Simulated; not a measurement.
A relaxation computed with an electronic-structure code, from input to last step.

```yaml
crystal:
  lattice:
    - [0.0, 3.8269338869, 3.8269338869]
    - [3.8269338869, 0.0, 3.8269338869]
    - [3.8269338869, 3.8269338869, 0.0]
  atoms:
    - { symbol: Rb, position: [0.25, 0.25, 0.25] }
    - { symbol: Rb, position: [0.75, 0.75, 0.75] }
    - { symbol: S, position: [0.0, 0.0, 0.0] }
basis:
  ecutwfc: 420
kpoints:
  mp_grid: { grid: [6, 6, 6] }
hamiltonian:
  xc: pbe
scf:
  occupations: { method: gaussian, width: 0.02 }
output:
  forces: true
  stress: true
  eigenvalues: true
relax:
  adjacent_minimum: "off"
  f_tol: 0.01
  max_steps: 60
  cell: { stress_tol: 0.1 }
```

```bash
dft run input.yaml --threads 1 --pin off --max-ram 1331MiB --backend cpu --events-out ev --progress --plain --runs-dir out
```

Level of theory: DFT PBE, scalar-relativistic, plane waves, PAW.

Of 4 frames 3 are shown, positions in Å and forces in eV/Å; the SCF threshold varies from step to step. Steps run on the plane waves of an earlier cell, with a Pulay correction in the pressure. The basis is chosen afresh for the last frame, the zero of the energies, and at times for earlier ones too; energy and pressure step there, also at an unchanged geometry.

```xyz
3
Lattice="0.0000 3.8269 3.8269 3.8269 0.0000 3.8269 3.8269 3.8269 0.0000" Properties=species:S:1:pos:R:3:forces:R:3 pbc="T T T" step=1 free_energy_over_end_meV_per_atom=9.96 pressure_GPa=1.27
Rb    1.9135    1.9135    1.9135    0.0000    0.0000    0.0000
Rb    5.7404    5.7404    5.7404    0.0000    0.0000    0.0000
S     0.0000    0.0000    0.0000    0.0000    0.0000    0.0000
3
Lattice="0.0000 3.8754 3.8754 3.8754 0.0000 3.8754 3.8754 3.8754 0.0000" Properties=species:S:1:pos:R:3:forces:R:3 pbc="T T T" step=2 free_energy_over_end_meV_per_atom=2.00 pressure_GPa=0.53
Rb    1.9377    1.9377    1.9377    0.0000    0.0000    0.0000
Rb    5.8131    5.8131    5.8131    0.0000    0.0000    0.0000
S     0.0000    0.0000    0.0000    0.0000    0.0000    0.0000
3
Lattice="0.0000 3.9119 3.9119 3.9119 0.0000 3.9119 3.9119 3.9119 0.0000" Properties=species:S:1:pos:R:3:forces:R:3 pbc="T T T" step=4 free_energy_over_end_meV_per_atom=0.00 pressure_GPa=0.06
Rb    1.9559    1.9559    1.9559    0.0000    0.0000    0.0000
Rb    5.8678    5.8678    5.8678    0.0000    0.0000    0.0000
S     0.0000    0.0000    0.0000    0.0000    0.0000    0.0000
```

Time: 15 s on 1 thread of Arm Neoverse N1 (shared host), peak memory 0.39 GiB.